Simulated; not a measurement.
# NiBi: do energies and stresses tell the same story?

Method: DFT PBE, scalar-relativistic, plane waves, PAW.

Settings: cutoff 420 eV, Γ-centred mesh 12×12×8 on the computed 4-atom cell, Gaussian smearing of 0.10 eV; no spin polarisation.

Relaxed cell: P6_3/mmc, a = 4.183 Å, b = 4.183 Å, c = 5.248 Å, α = 90.00°, β = 90.00°, γ = 120.00°, 4 atoms in the primitive cell. Whether it is the stable form of this composition wasn't checked.

Energies at zero smearing and pressures from the stress tensor, at volumes with shape and atoms relaxed:
| V (Å³/atom) | E − E(first) (meV/atom) | P (GPa) |
| --- | --- | --- |
| 17.500 | 0.00 | 15.82 |
| 18.097 | -49.23 | 10.80 |
| 18.694 | -81.34 | 6.57 |
| 19.290 | -98.99 | 3.00 |
| 19.887 | -104.45 | -0.01 |
| 20.484 | -99.58 | -2.54 |
| 21.080 | -86.01 | -4.66 |
| 21.876 | -56.92 | -6.92 |

Q: Check P = −dE/dV between neighbouring volumes, and get the bulk modulus from the pressures alone.

A: With 1 eV/Å³ = 160.2 GPa:
```tsv
middle V (Å³/atom)	−ΔE/ΔV (GPa)	mean P (GPa)
17.799	13.221	13.313
18.395	8.621	8.685
18.992	4.742	4.783
19.589	1.465	1.495
20.185	-1.307	-1.274
20.782	-3.645	-3.598
21.478	-5.859	-5.789
```

The two differ by 0.09 GPa at most. The mean of two end pressures misses the average over a step by about ΔV² P″/12, up to 0.07 GPa here; with that taken off 0.02 GPa remains. Around V = 19.887 Å³/atom, the two neighbours give B = −V ΔP/ΔV = 19.887 × 5.54 / 1.193 = 92.3 GPa, against B0 = 91.7 GPa from the Birch–Murnaghan fit of the energies.

Spin-orbit coupling is left out, which matters for the bands of heavy elements. Spin polarisation was left out, and a magnetic state may lie lower.

A ferromagnetic start lost its moments in a first run, so spin was left out; other magnetic orders weren't tried.

Wall-clock times with 4 atoms in the input, where recorded: PBE fixed-volume relaxation (7 runs), 25 to 43 s each; PBE single point, 63 s; PBE cell relaxation, 71 s. They ran on one thread (processor not recorded). Each time covers all that its run computed. The program was a development build.
